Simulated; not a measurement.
Crystal: Li3ClO.

```xyz
5
Lattice="3.9083 0.0000 0.0000 0.0000 3.9083 0.0000 0.0000 0.0000 3.9083" Properties=species:S:1:pos:R:3 pbc="T T T"
Cl    0.0000    0.0000    0.0000
O     1.9542    1.9542    1.9542
Li    1.9542    1.9542    0.0000
Li    1.9542    0.0000    1.9542
Li    0.0000    1.9542    1.9542
```

The cell comes from a database or a generator and needn't be the stable form of this composition.

Base run:

* Program: an electronic-structure code
* Functional: r2SCAN
* Potentials or basis: built-in PAW
* Cutoff: 500 eV
* Density cutoff: 2000 eV
* k mesh: 7 × 7 × 7
* Occupations: fermi-dirac, width 0.05 eV
* Spin: no spin polarisation

Its results: band gap on the k mesh 5.52 eV, indirect (least direct gap 5.71 eV); pressure -2.4 GPa.

After a change of settings the same cell gave: band gap on the k mesh 4.63 eV, indirect (least direct gap 4.86 eV); pressure -2.7 GPa. Which change was it?
A. functional from r2SCAN to LDA; cutoff from 500 eV to 420 eV; density cutoff from 2000 eV to 1680 eV
B. functional from r2SCAN to PBEsol; cutoff from 500 eV to 420 eV; density cutoff from 2000 eV to 1680 eV
C. k mesh from 7 × 7 × 7 to 6 × 6 × 6; occupations from fermi-dirac, width 0.05 eV to fixed; potential files from those of the base run to others of the same set

B.

r2SCAN gives the wider gap, since meta-GGAs in the generalised Kohn-Sham scheme recover part of the derivative discontinuity.

Caveats: the PAW data sets come from PBE, with cores solved anew for the run's functional, which leaves a small shift of forces and pressure.

Not every run made on this cell is shown here.

Timing: 6 timed runs behind this (inputs of 5 atoms) took 1.6 to 51 s of wall time each (median 5.6 s), on 1 to 2 threads of various AMD EPYC, Arm Neoverse and Intel Xeon processors, plus one NVIDIA H100 GPU for 2 of the runs. Of these: LDA band structure, 4 s on one thread; r2SCAN band structure (2 runs), 1.6 to 7 s each on 1 to 2 threads. The times give a sense of scale, and aren't a controlled comparison. The hosts were shared, so the times are rough. The program was a development build.
